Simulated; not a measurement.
# AlNi: the effect of functional

AlNi:

```
CELL_PARAMETERS angstrom
2.93750 0.00000 0.00000
0.00000 2.93750 0.00000
0.00000 0.00000 2.93750
ATOMIC_POSITIONS crystal
Ni 0.50000 0.50000 0.50000
Al 0.00000 0.00000 0.00000
```

The cell isn't the ideal one: volume scaled by 1.06.

Alike in all runs:

```yaml
Program: an electronic-structure code
Task: single point
Potentials_or_basis: all-electron LAPW, scalar-relativistic
Basis_error_allowed: 0.001 eV/atom
k_mesh: 9 × 9 × 9
Occupations: fermi-dirac, width 0.05 eV
Spin: collinear spin, ferromagnetic start
Starting_moments: "[1.0, 0.0] μB"
```

```tsv
functional	cutoff	pressure (GPa)
LDA	244 eV (chosen from the basis error)	?
PBEsol	243 eV (chosen from the basis error)	-11.5
r2SCAN	243 eV (chosen from the basis error)	-11.5
```

Question: What does the run with functional LDA give?

Answer: Pressure -16.2 GPa.

Caveats: the starting moments weren't kept.

Wall times with 2 atoms in the input: LDA single point, 8.6 s; PBEsol single point, 9.3 s; r2SCAN single point, 20 s. They ran on 2 threads of Arm Neoverse V1. This isn't a like-for-like benchmark. The hosts were shared with other jobs. The program was a development build.
